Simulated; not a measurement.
CaHI: from a migration barrier to a jump rate

Theory: DFT PBEsol, scalar-relativistic, plane waves, PAW. Cutoff 420 eV, Γ-centred 4×4×2 k-points, Gaussian smearing of 0.05 eV. No spin polarisation.

In a supercell of 24 sites an atom of H jumps into a neighbouring H vacancy, a = 2.81 Å from site to site in the perfect crystal, in a neutral cell. The half-way point, relaxed in its symmetry, lies 0.784 eV above the relaxed vacancy. Take it as the barrier; the order of the saddle wasn't checked, and the cell is small.

Q: With an assumed attempt frequency of 10¹³ s⁻¹, how often does the jump happen, and how fast does the vacancy diffuse?

A: Transition-state theory gives Γ = ν exp(−E/k_BT), and one such jump direction contributes Γa²/6 to the vacancy's diffusion coefficient averaged over directions:

| T (K) | E/k_BT | Γ (1/s) | Γa²/6 (cm²/s) |
| --- | --- | --- | --- |
| 300 | 30.3 | 6.8 × 10^-1 | 9.0 × 10^-17 |
| 600 | 15.2 | 2.6 × 10^6 | 3.4 × 10^-10 |
| 1000 | 9.1 | 1.1 × 10^9 | 1.5 × 10^-7 |
| 1500 | 6.1 | 2.3 × 10^10 | 3.1 × 10^-6 |

The rate reaches one jump a second at T = E/(k_B ln 10¹³) = 304 K. The number of equivalent jumps multiplies D if they link up through the crystal; a hop between two sites alone gives no long-range diffusion, which then waits on a higher barrier. In either case the atoms' own diffusion carries the vacancy concentration and a correlation factor besides. Rows above the melting point are formal, and so are rows where E/k_BT falls under about 3, since the theory needs rare jumps.

Q: How much does an error of 0.1 eV in the barrier matter?

A: It multiplies the rate by exp(0.1 eV/k_BT): 48 at 300 K and 3.2 at 1000 K, more than the usual doubt about ν at low temperature.

Cost: 2 runs of about 20 core-minutes in all, on Arm Neoverse V1 (shared hosts).